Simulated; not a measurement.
# Sn: Sb on a Sn site

Aim: make an Sb on a Sn site in a supercell of 32 atoms of Sn, relax it, and find its formation energy, moment and surroundings.

Computed with an electronic-structure code (DFT PBE, scalar-relativistic, plane waves, PAW, unless a step's input says otherwise).

1 further run of the same task is left out (set aside as unsound or not needed).

**1. The structure to begin with**

It takes space group Fd-3m (No. 227, cubic). The conventional cell has a = 6.658 Å, b = 6.658 Å, c = 6.658 Å, α = 90.00°, β = 90.00°, γ = 90.00°. Around Sn (site symmetry -43m) lie 4 Sn at 2.88 Å.

As a file:

```xyz
2
Lattice="0.0000 3.3291 3.3291 3.3291 0.0000 3.3291 3.3291 3.3291 0.0000" Properties=species:S:1:pos:R:3 pbc="T T T"
Sn    0.0000    0.0000    0.0000
Sn    1.6646    1.6646    1.6646
```

It goes back to an entry of the Materials Project.

This cell was relaxed beforehand with the same method: volume 36.90 Å³/atom, gap on the mesh none (metal).

The perfect supercell (rows -3 1 1; 1 1 -3; 1 -3 1 in vectors of this cell) was computed beforehand with the same settings: E(σ→0) = -192774.7798 eV for 32 atoms, gap none (metal).

**2. The defect cell**

The atom at (0.750, 0.000, 0.250) of the supercell is replaced. The other atoms start on their ideal sites. Its neighbours are 4 Sn at 2.88 Å.

**3. Relaxation at the host's cell**

input.yaml reads:

```yaml
crystal:
  lattice:
    - [6.6582117821, -6.6582117821, -6.6582117821]
    - [-6.6582117821, -6.6582117821, 6.6582117821]
    - [-6.6582117821, 6.6582117821, -6.6582117821]
  atoms:
    - { symbol: Sb, position: [0.75, 0.0, 0.25] }
    - { symbol: Sn, position: [0.75, 0.25, 0.0] }
    - { symbol: Sn, position: [0.75, 0.5, 0.75] }
    - { symbol: Sn, position: [0.5, 0.0, 0.5] }
    - { symbol: Sn, position: [0.75, 0.75, 0.5] }
    - { symbol: Sn, position: [0.5, 0.25, 0.25] }
    - { symbol: Sn, position: [0.5, 0.5, 0.0] }
    - { symbol: Sn, position: [0.25, 0.0, 0.75] }
    - { symbol: Sn, position: [0.5, 0.75, 0.75] }
    - { symbol: Sn, position: [0.25, 0.25, 0.5] }
    - { symbol: Sn, position: [0.25, 0.5, 0.25] }
    - { symbol: Sn, position: [0.0, 0.0, 0.0] }
    - { symbol: Sn, position: [0.25, 0.75, 0.0] }
    - { symbol: Sn, position: [0.0, 0.25, 0.75] }
    - { symbol: Sn, position: [0.0, 0.5, 0.5] }
    - { symbol: Sn, position: [0.0, 0.75, 0.25] }
    - { symbol: Sn, position: [0.5, 0.75, 0.0] }
    - { symbol: Sn, position: [0.5, 0.0, 0.75] }
    - { symbol: Sn, position: [0.5, 0.25, 0.5] }
    - { symbol: Sn, position: [0.25, 0.75, 0.25] }
    - { symbol: Sn, position: [0.5, 0.5, 0.25] }
    - { symbol: Sn, position: [0.25, 0.0, 0.0] }
    - { symbol: Sn, position: [0.25, 0.25, 0.75] }
    - { symbol: Sn, position: [0.0, 0.75, 0.5] }
    - { symbol: Sn, position: [0.25, 0.5, 0.5] }
    - { symbol: Sn, position: [0.0, 0.0, 0.25] }
    - { symbol: Sn, position: [0.0, 0.25, 0.0] }
    - { symbol: Sn, position: [0.75, 0.75, 0.75] }
    - { symbol: Sn, position: [0.0, 0.5, 0.75] }
    - { symbol: Sn, position: [0.75, 0.0, 0.5] }
    - { symbol: Sn, position: [0.75, 0.25, 0.25] }
    - { symbol: Sn, position: [0.75, 0.5, 0.0] }
basis:
  ecutwfc: 420
  xc_grid: 2
kpoints:
  mp_grid: { grid: [3, 3, 3], shift: [0.0, 0.0, 0.0] }
hamiltonian:
  xc: pbe
scf:
  occupations: { method: gaussian, width: 0.1 }
output:
  forces: true
  stress: false
  eigenvalues: true
  write_density: true
  write_potential: true
  elf: true
  volumetric_format: npy
relax:
  adjacent_minimum: "off"
  f_tol: 0.025
  max_steps: 45
```

Run with:

```
$ dft run input.yaml --threads 4 --pin off --max-ram 10240MiB --backend cpu --events-out ev --progress --plain --runs-dir out
```

Standard output, shortened:

```text
Warning: RAYON_NUM_THREADS=4 ignored (pool sized by the plan → 4); use --threads N
[...]
Pseudopotentials: kind: paw
Pseudopotential: Sb, paw, valence charge 15, recommended cutoff 420 eV (normal), Sb.paw
Pseudopotential: Sn, paw, valence charge 14, recommended cutoff 420 eV (normal), Sn.paw
Functional definition: PBE
[...]
Crystal: 32 atoms, lattice volume = 1180.682 Å³
Basis set: ecut = 420 eV, 23215 PW (Γ), exchange–correlation on 160×160×160 points (8 copies of the dense FFT grid, shifted against one another)
Bands: 270, of which v1, the nominal top of the filled ones, is band 225 counted from 1 (224 counted from 0)
Symmetry: 24 space group operations
Space group: I-43m (ITA 217), of the structure as read, at distance tolerance 1.1e-4 Å
k-points: 4 of 27 (time reversal used)
[...]
SCF iter   1: F=—  HF=-193234.807089 eV  |F-HF|=—  |Δ(HF+E_count)|=         —  Δρ=9.84e-4  dr2=6.60e-2  ethr=1.77e-3  ⟨swp⟩=6.8  Hψ=4688  notcnv=0
[...]
relax step   1: F+E_penalty+E_count = -193234.79636944 eV  Δ(F+E_penalty+E_count) = +0.000e0 eV  max|allowed force component| = 1.646e-1 eV/Å  Δτ_max = 0.0000 Å  (6 SCF iters, dr2 threshold 1.56e-5 eV, accepted)
[...]
relax step   2: F+E_penalty+E_count = -193234.76135880 eV  Δ(F+E_penalty+E_count) = +3.501e-2 eV  max|allowed force component| = 1.974e-1 eV/Å  Δτ_max = 0.1164 Å  (6 SCF iters, dr2 threshold 1.69e-6 eV, rejected (line search))
[...]
relax step   3: F+E_penalty+E_count = -193234.83645676 eV  Δ(F+E_penalty+E_count) = -4.009e-2 eV  max|allowed force component| = 1.081e-2 eV/Å  Δτ_max = 0.0525 Å  (7 SCF iters, accepted)
SCF converged after 7 iterations
Free energy (F): -193234.836457 eV
[...]
E sigma→0 (E₀):  -193234.828472 eV
Entropy (-TS):   -0.015969 eV (-0.499 meV/atom)
Fermi energy:    7.225311 eV
[...]
--- Forces (eV/Å), atoms counted from 1 ---
  atom   1  Sb     0.00000000     0.00000000     0.00000000
  atom   2  Sn    -0.00564496     0.00264586    -0.00264586
  atom   3  Sn     0.00000000     0.00000000    -0.00000000
  atom   4  Sn     0.00264586    -0.00264586    -0.00564496
  atom   5  Sn    -0.00564496    -0.00264586     0.00264586
  atom   6  Sn     0.00264586    -0.00564496    -0.00264586
  atom   7  Sn    -0.00264586    -0.00264586     0.00564496
  atom   8  Sn     0.00000000     0.00000000     0.00000000
[...]
--- Band table (eV) ---
[...]
```

**4. More of the same log: Sb on a Sn site (b), charge +0, atoms relaxed at the host's cell**

Output, continued, shortened:

```text
[...]
--- Relaxed structure (3 steps of the walk, 2 accepted, 0 SCFs on fresh bases) ---
  F+E_penalty+E_count = -193234.83645676 eV   max|allowed force component| = 1.081e-2 eV/Å
  atoms:
    - { symbol: Sb, position: [0.7499999999999999, 0.0, 0.24999999999999997] }
    - { symbol: Sn, position: [0.7499999999999999, 0.24829955443042823, -0.002389555540257021] }
    - { symbol: Sn, position: [0.7499999999999998, 0.4999999999999999, 0.7499999999999999] }
    - { symbol: Sn, position: [0.4976104444597429, 5.421010862427522e-20, 0.49829955443042817] }
    - { symbol: Sn, position: [0.7499999999999998, 0.7476104444597428, 0.4982995544304281] }
    - { symbol: Sn, position: [0.4976104444597429, 0.24829955443042817, 0.24999999999999997] }
    - { symbol: Sn, position: [0.5017004455695717, 0.4993108900293146, 0.001700445569571783] }
[...]
    - { symbol: Sn, position: [0.49940848638376056, 0.4988772065040098, 0.24999999999999994] }
    - { symbol: Sn, position: [0.24887720650400985, 0.0, -0.0005915136162393531] }
    - { symbol: Sn, position: [0.2511227934959901, 0.2505312798797507, 0.7511227934959901] }
    - { symbol: Sn, position: [0.0005915136162393531, 0.7494687201202491, 0.5005915136162392] }
    - { symbol: Sn, position: [0.2511227934959901, 0.5011227934959901, 0.5005312798797507] }
    - { symbol: Sn, position: [0.004548873591323416, 0.0, 0.24999999999999997] }
    - { symbol: Sn, position: [0.0005915136162393531, 0.2505915136162393, -0.000531279879750754] }
    - { symbol: Sn, position: [0.7499999999999999, 0.7494084863837605, 0.7488772065040097] }
    - { symbol: Sn, position: [0.000531279879750754, 0.5011227934959899, 0.7511227934959899] }
    - { symbol: Sn, position: [0.7499999999999998, 0.0, 0.5045488735913233] }
    - { symbol: Sn, position: [0.7499999999999998, 0.2545488735913234, 0.24999999999999992] }
    - { symbol: Sn, position: [0.7499999999999999, 0.4988772065040098, -0.0005915136162393531] }
```

It took 1.7 min on 4 threads of Intel Xeon Platinum 8488C (Sapphire Rapids), shared host; peak memory 5.1 GiB.

The steps of the relaxation:

| step | energy from step 1 (eV/cell) | largest force component (eV/Å) |
| --- | --- | --- |
| 1 | 0.0000 | 0.1646 |
| 2x | 0.0350 | 0.1974 |
| 3 | -0.0401 | 0.0108 |

Step 1 is the start. 1 step was tried and not accepted (2; marked x where the table lists them).

The largest move, 0.05 Å, is shared by several atoms, Sn30 among them.

The maps below use the cell's axes, with the origin moved to put the defect at the centre.

Density in a lattice plane of the grid's cell (edges 11.53 and 11.53 Å, at 0.500 of the third edge), which holds Sb and Sn.

Ten even steps from ' ' (0.01 e/Å³) to '@' (19.75 e/Å³):
```
--..      ..--..                              ..
                                                
                                                
            ....        ....                    
          ..**--      ..##==                    
          ..--..      ..::                      
                                                
                                                
                          ..          ..        
                      ..@@++      ..**++        
                      ..--..      ..--..        
                                                
                                                
....                                  ..        
##==                              ..**==      ..
--..                              ..--..      ..
                                                
                                                
  ..          ..                                
##==      ..##==                              ..
```
Columns run along the first of these edges and rows up along the second, over one cell in 24 and 20 even steps from the bottom left corner. Atoms in the plane (fractional): Sb at (0.51, 0.49), Sn at (0.26, 0.74), Sn at (0.01, 0.99), Sn at (0.76, 0.24), Sn at (0.26, 0.99), Sn at (0.01, 0.24), Sn at (0.76, 0.49), Sn at (0.51, 0.75).

ELF in the same plane.

Values, 12 rows by 12 columns:
```
0.31 0.48 0.34 0.28 0.47 0.09 0.08 0.16 0.08 0.01 0.16 0.33
0.20 0.10 0.47 0.41 0.35 0.45 0.34 0.34 0.26 0.02 0.08 0.25
0.01 0.08 0.34 0.00 0.29 0.39 0.00 0.31 0.20 0.01 0.02 0.02
0.02 0.17 0.34 0.30 0.48 0.34 0.28 0.42 0.08 0.08 0.17 0.08
0.02 0.08 0.27 0.21 0.09 0.43 0.50 0.43 0.42 0.33 0.34 0.25
0.01 0.02 0.02 0.01 0.09 0.41 0.00 0.32 0.38 0.00 0.28 0.20
0.08 0.16 0.08 0.02 0.18 0.43 0.33 0.56 0.32 0.28 0.45 0.09
0.34 0.33 0.24 0.02 0.07 0.28 0.24 0.08 0.48 0.41 0.35 0.46
0.00 0.31 0.20 0.01 0.01 0.02 0.01 0.09 0.34 0.00 0.29 0.39
0.28 0.48 0.10 0.08 0.16 0.08 0.02 0.17 0.34 0.29 0.47 0.34
0.40 0.34 0.46 0.34 0.33 0.24 0.02 0.08 0.27 0.21 0.10 0.46
0.00 0.28 0.40 0.00 0.30 0.20 0.01 0.02 0.02 0.01 0.08 0.34
```
Columns run along the first of these edges and rows up along the second, over one cell in 12 and 12 even steps from the bottom left corner. Atoms in the plane (fractional): Sb at (0.51, 0.49), Sn at (0.26, 0.74), Sn at (0.01, 0.99), Sn at (0.76, 0.24), Sn at (0.26, 0.99), Sn at (0.01, 0.24), Sn at (0.76, 0.49), Sn at (0.51, 0.75).

Both are smooth fields of the valence electrons: close to the nuclei they are not physical.

The highest ELF values outside the cores: 0.69 on the Sb–Sn line, 1.4 Å from Sb; 0.66 on the Sn–Sn line, 1.4 Å from Sn.

**5. Putting the energies together**

| charge | E(defect cell) - E(host) (eV) | formation energy (eV) | moment over the host's (μB) | largest move (Å) | neighbours |
| --- | --- | --- | --- | --- | --- |
| 0 | -460.049 | 0.23 | 0.00 | 0.05 | 4 Sn at 2.94 Å |

Atoms are taken from and returned to the elements' standard states: Sn -6024.213 eV, Sb -6484.488 eV an atom at this level.

**6. Summary of results**

| quantity | value |
| --- | --- |
| formation energy, neutral | 0.23 eV |
| nearest atoms after relaxation, one image of each, neutral | 4 Sn at 2.94 Å |

In words: The neutral defect costs 0.23 eV against the elements. Spin polarisation was off in the neutral run, so a moment could not show there. A cell of 32 sites leaves finite-size errors of tenths of an eV, or more where the defect fills or empties host bands. A distortion of lower symmetry was not tried. Spin-orbit coupling is left out for Sb.
